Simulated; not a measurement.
# YCo5 (P6/mmm): from the first guess to the electronic structure, part 2 of 2

What volume does YCo5 (P6/mmm) take, and is it a metal or an insulator at this level? The pressure is brought towards zero step by step, and the electronic structure follows.

DFT PBE, scalar-relativistic, plane waves, PAW. The steps go on from the part before.

### 4 Bands and density of states at the final cell

Contents of input.yaml:

```yaml
crystal:
  lattice:
    - [4.9183755156, 0.0, 0.0]
    - [-2.4591877578, 4.2594381418, 0.0]
    - [0.0, 0.0, 3.950182574]
  atoms:
    - { symbol: "Y", position: [0.0, 0.0, 0.0] }
    - { symbol: Co, position: [0.3333333333, 0.6666666667, 0.0], spin: 1.71 }
    - { symbol: Co, position: [0.6666666667, 0.3333333333, 0.0], spin: 1.71 }
    - { symbol: Co, position: [0.5, 0.0, 0.5], spin: 1.74 }
    - { symbol: Co, position: [0.5, 0.5, 0.5], spin: 1.74 }
    - { symbol: Co, position: [0.0, 0.5, 0.5], spin: 1.74 }
basis:
  ecutwfc: 420
  ecutrho_ratio: 4
kpoints:
  mp_grid: { grid: [10, 10, 10] }
  band_path:
    path:
      - [[0.0, 0.0, 0.0], [0.5, 0.0, 0.0], [0.33333333, 0.33333333, 0.0], [0.0, 0.0, 0.0], [0.0, 0.0, 0.5], [0.5, 0.0, 0.5], [0.33333333, 0.33333333, 0.5], [0.0, 0.0, 0.5]]
      - [[0.5, 0.0, 0.5], [0.5, 0.0, 0.0]]
      - [[0.33333333, 0.33333333, 0.5], [0.33333333, 0.33333333, 0.0]]
    npoints: 14
hamiltonian:
  xc: pbe
scf:
  occupations: { method: gaussian, width: 0.05 }
  lower_state_search: "off"
  n_extra_bands: 36
output:
  forces: true
  stress: true
  eigenvalues: true
  populations: true
  dos: { projected: true, de: 0.02, nscf_kmesh: { grid: [15, 15, 15] } }
  bader: true
magnetization:
  spin_polarized: true
checkpoint:
  read: start.run
  write: ck
  compress: false
  write_wavefunctions: false
  write_every: 100000
```

The run starts from a saved state of the same cell, the folder start.run.

Launch:

```
$ dft run input.yaml --threads 2 --pin off --max-ram 5120MiB --backend cpu --events-out ev --progress --plain --runs-dir out
```

Output:

```text
Warning: checkpoint.read: spin seed differs: saved 5b6df8d2a38a…, current 0d35bf65de88…; the loaded state replaces the seed-built initial guess (but the starting_ns of a DFT+U solve that opens without the state's occupation matrices), so the run may converge into the producing seed's basin, or, where the symmetry group that follows from this deck's starting moments and starting_ns does not hold the saved magnetisation, lose that magnetisation at its first build. Where atoms have moved since the state was saved, this difference can also decide whether moments are moved with them. A self-consistent run of this deck without the state starts from its starting moments and, under a DFT+U term, its starting_ns
Warning: RAYON_NUM_THREADS=2 ignored (pool sized by the plan → 2); use --threads N
scf.n_extra_bands = 36 over 48 filled bands (N_el = 96.0): the run solves 84 bands
Engine: dft, x86_64-unknown-linux-gnu
Pseudopotentials: kind: paw
Pseudopotential: Y, paw, valence charge 11, recommended cutoff 420 eV (normal), Y.paw
Pseudopotential: Co, paw, valence charge 17, recommended cutoff 420 eV (normal), Co.paw
Functional definition: PBE
  parameter kappa = 0.804
  parameter beta = 0.06672455060314922
  exchange = pbe_x(kappa = kappa, mu = beta*pi^2/3)
  correlation = pbe_c(beta = beta)
Crystal: 6 atoms, lattice volume = 82.754 Å³
Basis set: ecut = 420 eV, 1663 PW (Γ), exchange–correlation on 72×72×54 points (8 copies of the dense FFT grid, shifted against one another)
Bands: 84, of which v1, the nominal top of the filled ones, is band 48 counted from 1 (47 counted from 0)
Symmetry: 24 space group operations
Space group: P6/mmm (ITA 191), of the structure as read, at distance tolerance 4.4e-5 Å
Magnetic group: BNS 191.233 (UNI 1463), of the structure as read, at distance tolerance 4.4e-5 Å
k-points: 84 of 1000
Non-local potential: Y, projectors of the file, l = 0: 3, l = 1: 2, l = 2: 2, l = 3: 1
Non-local potential: Co, projectors of the file, l = 0: 3, l = 1: 2, l = 2: 3, l = 3: 1
PAW form: soft (Blöchl's): semilocal exchange-correlation on the pseudo side does not see the compensation charge
PAW one-centre angular grid: Y, 590 points (default); XC on 64 Gauss nodes
PAW one-centre angular grid: Co, 590 points (default); XC on 64 Gauss nodes
Initial density: read from a saved state, or passed on in memory by an earlier SCF of this step, an earlier step, the calling program or the single point that the run made first
Stability of the state it starts from, as read at its close in the collinear treatment: not read negative (Ritz values of 1 − χ₀K, real part plus size of imaginary part, from 0.38 to 0.42, by its mixing steps under the symmetry group of the SCF that read it); its run was given moments
Starting moments: Σ|m| = 8.64 μB on 5 of 6 sites; this step starts from the density that it was given
Initial wavefunctions: pseudopotential atomic-orbital guess
Functional: x = pbe(κ = 0.804, μ = 0.2195149727645171), c = pbe(β = 0.06672455060314922)
iter 1 solved again at ethr=2.40e-8 eV; its pass at ethr=3.10e-3 eV (dr2=2.30e-5 eV) is discarded
SCF iter   1: F=—  HF=-29480.075090 eV  |F-HF|=—  |Δ(HF+E_count)|=         —  Δρ=1.30e-7 (↑1.04e-7 ↓1.30e-7)  dr2=2.23e-11  dr2_m=2.67e-12  M=7.106 μB ∫|m|=8.671 μB  β_m=0.30  ethr=2.40e-8  ⟨swp⟩=5.7  Hψ=104317  notcnv=0  defer=9
eigensolver tolerance schedule: the retry pair's looser diagonalisation over-reported the residual by 1030414.22 of it (diagonalisation noise at an unbounded share of the residual, at the tolerance the schedule requests for it); recorded, not acted on — ethr = c·dr2/N_el stays at c = 1.0e-1
preconditioner: auto → Kerker (q_TF=auto, 2.797 Å⁻¹)  [metal: Δε(μ)=0.004 eV  Ē_g=16.164 eV  σ=0.050 eV  W_gap=0.04  n_scr=26 (ndim 8)  ℏωp=30.0 eV  f_vac=0.000  D(μ)=11.39/eV (n_scr^D=150)]
spin=Collinear: Kerker preconditioning applied to the charge; magnetization (m = ρ↑ − ρ↓) channel mixes plain (no charge-response kernel on spin).
SCF iter   2: F=-29480.075088 eV  HF=-29480.075088 eV  |F-HF|=1.13e-10  |Δ(HF+E_count)|=   1.44e-6  Δρ=3.32e-7 (↑8.19e-8 ↓3.32e-7)  dr2=1.12e-10  dr2_m=1.28e-11  M=7.106 μB ∫|m|=8.671 μB  ethr=1.00e-12  ⟨swp⟩=8.1  Hψ=51095  notcnv=0
SCF 1 converged in 2 iterations: F = -29480.075088 eV  dr2 = 1.12e-10
NSCF: frozen V_eff on 129 k-points
NSCF: frozen V_eff on 216 k-points
SCF converged after 2 iterations
Magnetization: 7.1064 μB (51.5532 up, 44.4468 down)
Absolute magnetization: 8.6718 μB (∫|ρ↑−ρ↓|, with the PAW one-centre terms)
Spin contamination: 0.2979 ħ² per cell (⟨S²⟩ above its minimum at these occupations)
Per-site moments (μB) at R_I (Å): [(-0.18712294164270193, 1.1713454890033856), (1.554069484716992, 1.003389078716754), (1.5540694847169925, 1.0033890787167539), (1.5847441740732242, 1.003389078716754), (1.5847441740732247, 1.003389078716754), (1.5847441740732258, 1.0033890787167539)]
Free energy (F): -29480.075088 eV
Harris-Foulkes:  -29480.075088 eV  (|F-HF|=1.13e-10)
Internal energy: -29480.060847 eV  (E = F + TS)
E sigma→0 (E₀):  -29480.067968 eV
Entropy (-TS):   -0.014241 eV (-2.373 meV/atom)
Fermi energy:    15.952116 eV
--- Per-component energies (eV) ---
  E_band       = -1498.963423
  E_kinetic    = 2577.879851
  E_local      = -17730.560249  (includes V_loc(G=0)·N_el)
  E_nonlocal   = 2320.153232
  E_hartree    = 7530.146149
  E_xc         = -969.107279
  E_vxc        = -1225.888486  (∫ρ·V_xc dr)
  E_paw        = -10403.214895  (= ΣΔE_a)
  E_vpaw       = -2500.840126  (= ΣTr[D̂ρ^β])
  E_aug_tail   = 0.000455  (compensation charges beyond the density's cutoff)
  E_ewald      = -12805.358112
  E_smearing   = -0.014241  (= −TS)
  E_closure    = -0.000000  (closes the sum)
  Σ components = -29480.075088   (vs F -29480.075088, Δ=0.00e0)
--- Forces (eV/Å), atoms counted from 1 ---
  atom   1  Y      0.00000000     0.00000000     0.00000000
  atom   2  Co     0.00000000    -0.00000000     0.00000000
  atom   3  Co     0.00000000     0.00000000     0.00000000
  atom   4  Co     0.00000000     0.00000000     0.00000000
  atom   5  Co    -0.00000000     0.00000000     0.00000000
  atom   6  Co     0.00000000     0.00000000     0.00000000
  max |Σ_I F_I| component: 2.31e-18 eV/Å
--- Stress (GPa, compression-positive) ---
       -0.007436       0.000000       0.000000
       -0.000000      -0.007436       0.000000
        0.000000       0.000000      -0.019189
  P = ⅓ Tr σ = -0.0114 GPa (-0.114 kbar)
--- Band table (eV; the first three rows and the last of 168) ---
  k-point 0 ↑: bands = ["-80.0826", "-80.0416", "-80.0416", "-79.9892", "-79.9839", "-43.5026", "-43.4969", "-43.3709", "-43.3709", "-43.3462", "-43.2934", "-43.2934", "-43.2418", "-43.2418", "-43.2285", "-43.2285", "-43.2149", "-43.1767", "-43.1767", "-43.1743", "-25.8255", "-5.8947", "-5.8947", "-5.8344", "8.0000", "10.9085", "12.0187", "12.0187", "12.0982", "12.0982", "12.2269", "12.2499", "12.4146", "12.4146", "12.8086", "13.2309", "13.2309", "13.5725", "13.5725", "13.9426", "13.9426", "13.9801", "14.2094", "14.3424", "14.3424", "14.6226", "14.6226", "15.4878", "15.4930", "15.4930", "16.9215", "17.1606", "17.1606", "17.3810", "18.0406", "18.4197", "18.4197", "20.2344", "20.2344", "23.9721", "24.2502", "24.2502", "26.5102", "26.5102", "26.7032", "27.2764", "27.2764", "27.6866", "27.8114", "29.8661", "29.8661", "30.6864", "30.9384", "33.8143", "33.8143", "34.5146", "34.5146", "37.2279", "38.7729", "38.7729", "38.8983", "38.8983", "39.3103", "39.4421"]
  k-point 1 ↑: bands = ["-80.0817", "-80.0416", "-80.0416", "-79.9892", "-79.9847", "-43.5128", "-43.4892", "-43.3697", "-43.3697", "-43.3358", "-43.3046", "-43.3046", "-43.2412", "-43.2412", "-43.2173", "-43.2173", "-43.2149", "-43.1822", "-43.1786", "-43.1786", "-25.8249", "-5.8937", "-5.8937", "-5.8474", "8.1114", "10.9390", "11.9780", "12.0492", "12.0492", "12.0571", "12.0571", "12.2613", "12.4470", "12.4470", "13.1534", "13.2967", "13.2967", "13.4780", "13.4780", "13.9312", "14.0668", "14.0668", "14.2052", "14.3454", "14.3454", "14.6404", "14.6404", "15.3724", "15.3724", "15.4878", "16.6767", "16.9171", "17.1001", "17.1001", "18.1556", "18.1556", "18.4799", "20.6371", "20.6371", "24.1308", "24.1308", "24.3752", "26.1030", "26.1851", "26.1851", "26.7929", "27.2675", "27.2675", "29.5509", "30.3661", "30.5261", "30.5261", "30.8050", "33.3526", "33.3526", "35.1480", "35.1480", "36.9102", "38.6263", "38.6263", "38.8972", "38.9494", "38.9494", "39.3691"]
  k-point 2 ↑: bands = ["-80.0794", "-80.0415", "-80.0415", "-79.9891", "-79.9870", "-43.5353", "-43.4668", "-43.3665", "-43.3665", "-43.3252", "-43.3252", "-43.3131", "-43.2391", "-43.2391", "-43.2148", "-43.2052", "-43.1966", "-43.1966", "-43.1838", "-43.1838", "-25.8232", "-5.8912", "-5.8912", "-5.8814", "8.4378", "11.0128", "11.6222", "11.9388", "11.9388", "12.1647", "12.1647", "12.3426", "12.5442", "12.5442", "13.3434", "13.3434", "13.4240", "13.4240", "13.7146", "13.7960", "14.1941", "14.2882", "14.2882", "14.3593", "14.3593", "14.7167", "14.7167", "15.0549", "15.0549", "15.4879", "15.5550", "16.9010", "16.9182", "16.9182", "17.6945", "17.6945", "19.0759", "21.4870", "21.4870", "23.7827", "23.7827", "24.6664", "25.0304", "25.7111", "25.7111", "27.1407", "27.1407", "27.2865", "29.1420", "31.1529", "31.4586", "31.9922", "31.9922", "33.0520", "33.0520", "36.0140", "36.0852", "36.0852", "38.2812", "38.3527", "38.3527", "39.0116", "39.0116", "39.5391"]
  k-point 83 ↓: bands = ["-78.1464", "-78.1422", "-78.1278", "-78.1265", "-78.1259", "-41.6233", "-41.5944", "-41.5424", "-41.5197", "-41.5124", "-41.4329", "-41.4166", "-41.4100", "-41.3962", "-41.3960", "-41.3671", "-41.3666", "-41.3598", "-41.3595", "-41.3383", "-25.9440", "-6.1170", "-6.0648", "-6.0593", "11.4673", "11.8425", "12.0716", "12.0865", "12.8666", "12.9538", "13.7901", "13.8502", "13.8644", "13.9298", "14.0349", "14.4701", "14.5299", "14.5533", "14.5593", "14.6894", "14.7669", "15.2378", "15.6128", "15.6238", "15.9637", "16.0143", "16.1641", "16.2232", "16.4528", "16.6740", "16.7923", "17.1472", "17.3942", "17.4576", "18.1497", "19.9266", "19.9408", "20.2137", "20.7032", "21.3255", "25.4452", "25.7831", "26.0690", "26.2810", "27.4636", "28.7908", "29.0362", "29.8976", "30.1552", "30.9661", "31.9482", "32.0276", "32.5254", "33.0878", "33.3834", "33.9175", "34.1084", "35.9822", "36.7619", "36.9041", "37.0610", "37.5769", "37.6319", "38.0332"]
--- Löwdin populations: 6 sites ---
  site symbol       q [e]    m [muB]
     0      Y     11.1639    -0.4893
     1     Co     16.7435     1.5639
     2     Co     16.7435     1.5639
     3     Co     16.7650     1.5868
     4     Co     16.7650     1.5868
     5     Co     16.7650     1.5868
  spilling = 0.010981 (of n_electrons = 96.000000)
--- Bader charges: 6 sites ---
  site symbol  charge [e]  shift [e]    m [muB]
     0      Y      1.5870     0.0000    -0.2787
     1     Co     -0.3276     0.0005     1.4633
     2     Co     -0.3276     0.0005     1.4633
     3     Co     -0.3106     0.0003     1.4862
     4     Co     -0.3106     0.0003     1.4862
     5     Co     -0.3106     0.0003     1.4862
  estimated error of the sums over rays = 9.3e-4 e
```

Wall time 2.6 min (2 threads of Intel Xeon Platinum 8259CL at 2.50GHz (Skylake/Cascade Lake), shared host); peak memory 1.8 GiB.

Result: volume 13.792 Å³/atom, pressure -0.01 GPa, no gap, moments in the atoms' spheres Y -0.19; Co 1.55, 1.58 μB.

From the band file, the three levels under and over the Fermi level at the path's corners (eV, zero at the Fermi level):

| point | filled | empty |
| --- | --- | --- |
| Γ ↑ | -0.46 -0.46 -0.46 | 0.97 1.21 1.21 |
| M ↑ | -1.47 -1.36 -0.46 | 0.13 1.28 2.02 |
| K ↑ | -1.26 -0.93 -0.46 | 1.77 2.80 2.80 |
| A ↑ | -0.49 -0.49 -0.46 | 0.03 0.03 0.84 |
| L ↑ | -0.50 -0.46 -0.07 | 1.85 2.16 2.27 |
| H ↑ | -1.28 -0.82 -0.82 | 0.09 0.09 0.55 |
| Γ ↓ | -0.34 -0.03 -0.03 | 0.17 0.17 0.22 |
| M ↓ | -0.04 -0.04 -0.01 | 0.03 0.04 0.18 |
| K ↓ | -0.15 -0.15 -0.01 | 0.11 0.12 0.12 |
| A ↓ | -1.08 -0.45 -0.45 | 0.16 0.20 0.20 |
| L ↓ | -1.25 -0.97 -0.38 | 0.03 0.07 0.10 |
| H ↓ | -0.52 -0.34 -0.02 | 0.07 0.24 0.24 |

Bands that cross the Fermi level on the path (counted from 0), with the number of crossings: 50 ↑: 3, 51 ↑: 8, 52 ↑: 3, 42 ↓: 3, 43 ↓: 8, 44 ↓: 21, 45 ↓: 4.

Counts of states by energy window, in eV from the Fermi level:

```csv
from,to,up,down,Co 3d,Y 4d,Co 4s
-7,-6,0.41,0.36,0.07,0.02,0.58
-6,-5,0.68,0.56,0.21,0.13,0.80
-5,-4,2.29,0.82,1.83,0.29,0.83
-4,-3,6.87,2.18,7.39,0.43,0.81
-3,-2,6.41,4.96,9.91,0.52,0.51
-2,-1,8.08,6.80,13.43,0.53,0.41
-1,0,2.65,4.15,5.86,0.38,0.28
0,1,1.07,6.72,6.65,0.46,0.31
1,2,1.80,2.29,2.08,1.05,0.36
2,3,1.19,2.01,1.03,1.27,0.24
3,4,1.17,1.44,0.47,1.46,0.15
4,5,0.98,1.14,0.24,1.29,0.21
5,6,1.07,1.13,0.16,0.97,0.33
```

The projection uses the shells of the potentials' files: it has no valence p orbitals on Y, Co, so such weight is missing from the shares.

Spin moments on the atoms, as numbers (put along z; the direction is arbitrary without spin–orbit coupling):

```csv
atom,x (μB),y (μB),z (μB)
Y1,0.00,0.00,-0.19
Co2,0.00,0.00,1.55
Co3,0.00,0.00,1.55
Co4,0.00,0.00,1.58
Co5,0.00,0.00,1.58
Co6,0.00,0.00,1.58
```

### 5 Summary of results

This closing draws on all 2 parts. Changes of volume or cell count from the first structure of part 1.

```
                 quantity                                                                       value
              space group                                                            P6/mmm (No. 191)
        conventional cell  a = 4.918 Å, b = 4.918 Å, c = 3.950 Å, α = 90.00°, β = 90.00°, γ = 120.00°
                   volume                                                              13.792 Å³/atom
                 pressure                                                                   -0.01 GPa
                      gap                                                                none (metal)
states at the Fermi level      about 8.3 (mean within 0.5 eV; 13 at the level itself) per eV per cell
  spin moments in spheres                                                   Y -0.19; Co 1.55, 1.58 μB
            Bader charges                                                  Y +1.59; Co -0.33, -0.31 e
```

What this shows: From the first run shown, the volume went from 14.02 to 13.79 Å³/atom (-1.6 %) in one relaxation, where the pressure is zero within 0.01 GPa. Only this one magnetic order is considered here. There is no gap at this level of theory; the largest share of the states at the Fermi level is Co 3d (90 % of the projected weight). Y gives up the most charge, +1.59 e by Bader's partition. Measured lattice constant a of YCo5: 4.945 Å (290 K; powder; “Magnetic properties of YCo5 compound at high pressure”, 2018, arxiv:1806.04650). This calculation gives 4.918 Å (-0.5 %). The calculation is for 0 K without zero-point motion. Against the measured lattice constant c of YCo5, 3.968 Å (290 K; powder; “Magnetic properties of YCo5 compound at high pressure”, 2018, arxiv:1806.04650), the calculated 3.950 Å is off by -0.4 %.
